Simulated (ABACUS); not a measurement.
Crystal: SbAs.

```
CELL_PARAMETERS angstrom
2.03271 1.17359 3.71659
-2.03271 1.17359 3.71659
0.00000 -2.34718 3.71659
ATOMIC_POSITIONS crystal
Sb 0.77090 0.77090 0.77090
As 0.22910 0.22910 0.22910
```

The cell is a database's computed one.

- Program: ABACUS 3.10.1
- Task: single point
- Functional: PBEsol
- Potentials or basis: PseudoDojo NC SR 0.4.1 PBEsol standard
- Cutoff: 1143 eV
- Density cutoff: 4572 eV
- Basis: plane waves
- k mesh: 8 × 8 × 8
- Occupations: fermi-dirac, width 0.05 eV
- Spin: no spin polarisation

On this cell: pressure -1.7 GPa; largest force 0.120 eV/Å; band gap on the k mesh none (metal or under the smearing width).

The same run follows on a disturbed copy (atoms moved at random, drawn with an rms of 0.05 Å):

```
Sb As
1.0
     2.03271    1.17359    3.71659
    -2.03271    1.17359    3.71659
     0.00000   -2.34718    3.71659
Sb As
1 1
Cartesian
  0.0511 -0.0581 8.5729
  -0.0178 0.0026 2.5541
```

Question: What changes?

Answer: The energy (extrapolated to zero smearing) moves by +7.0 meV/atom; pressure -1.9 GPa; largest force 0.342 eV/Å; band gap on the k mesh none (metal or under the smearing width).

Forces in eV/Å, atoms in the order of the input:
```
Sb  -0.266  0.209 -0.047
As   0.266 -0.209  0.047
```

Stress tensor (GPa, compression positive):
```
-1.09 -0.57  1.26
-0.57 -1.89 -1.03
 1.26 -1.03 -2.69
```

Of two timed runs behind this (PBEsol single point; inputs of 2 atoms), the shorter needed 48 s of wall time and the longer 3.7 min, on 4 MPI ranks of AMD EPYC 7R43 (Zen 3). Launch command: `OMP_NUM_THREADS=1 mpirun -np 4 abacus > log`. The hosts were shared, so the times are rough.
